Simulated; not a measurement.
La-139 NMR of the central transition in K2La2Ti3O10

Cell: a computed structure from the Materials Project (it need not be an observed phase), atoms as given.

Space group I4/mmm (No. 139); a = 3.9112, c = 30.0576 Å.

```csv
site,Wyckoff,site symmetry,x,y,z
K,4e,4mm,0.0000,0.0000,0.2923
La,4e,4mm,0.0000,0.0000,0.4284
Ti5,4e,4mm,0.0000,0.0000,0.1399
Ti7,2a,4/mmm,0.0000,0.0000,0.0000
O8,4e,4mm,0.0000,0.0000,0.8014
O10,8g,2mm.,0.5000,0.0000,0.3735
O14,4e,4mm,0.0000,0.0000,0.9358
O15,4c,mmm.,0.5000,0.0000,0.0000
```

One atom of each set is listed; the run and its k-mesh use a cell of 17 atoms with edges of 15.28, 15.28, 15.28 Å.

The numbers come from a DFT calculation (r2SCAN, plane waves and PAW, scalar-relativistic, 500 eV cutoff, Γ-centred 7×7×7 k-points, Fermi–Dirac smearing 0.02 eV).

La-139 has I = 7/2 and Q = 206.0 mb (Pyykkö 2018); at 9.4 T its Larmor frequency is ν₀ = 57.0 MHz (from the bare nuclear moment; shielding lowers the observed one by a per cent or two). Only the quadrupole interaction is simulated: positions count from each site's isotropic chemical shift, and shift anisotropy, dipolar and J coupling are left out.

Task: Simulate the second-order pattern (static powder, Gaussian broadening 0.5 kHz) of site La (12 O at 2.56–2.91 Å).

Result: The calculation gives C_Q = 9.91 MHz and η = 0.00, so ν_Q = 0.708 MHz and the centre of gravity lies at -77.1 ppm (-4.39 kHz).

offset (kHz), height and a bar:
```
   -16.06          0 
   -15.23          9 ###
   -14.40        100 ##############################
   -13.57         58 #################
   -12.74         43 #############
   -11.91         36 ###########
   -11.08         32 ##########
   -10.25         29 #########
    -9.43         27 ########
    -8.60         26 ########
    -7.77         25 #######
    -6.94         24 #######
    -6.11         23 #######
    -5.28         23 #######
    -4.45         22 #######
    -3.62         22 #######
    -2.79         22 ######
    -1.96         22 ######
    -1.13         22 ######
    -0.30         21 ######
     0.53         17 #####
     1.36         17 #####
     2.19         18 #####
     3.02         19 ######
     3.85         21 ######
     4.68         22 #######
     5.51         26 ########
     6.34         30 #########
     7.17         41 ############
     8.00         71 #####################
     8.82          6 ##
     9.65          0
```

An axis of threefold or higher order runs through La, so V_zz lies along it and η is zero.

The largest force is 0.6 eV/Å, so the atoms aren't at the calculated equilibrium and relaxing them would move these values. Without spin–orbit coupling (the program notes it for La) the gradients can shift by some per cent, and by up to a factor of two, as the program warns.

Run time: the run behind this (17 atoms in its input) needed 2.3 min on one thread of Arm Neoverse V2. Command: `dft run input.yaml --threads 1 --pin off --max-ram 2560MiB --backend cpu --events-out ev --progress --plain --runs-dir out`. The host was shared with other jobs. The program was a development build.
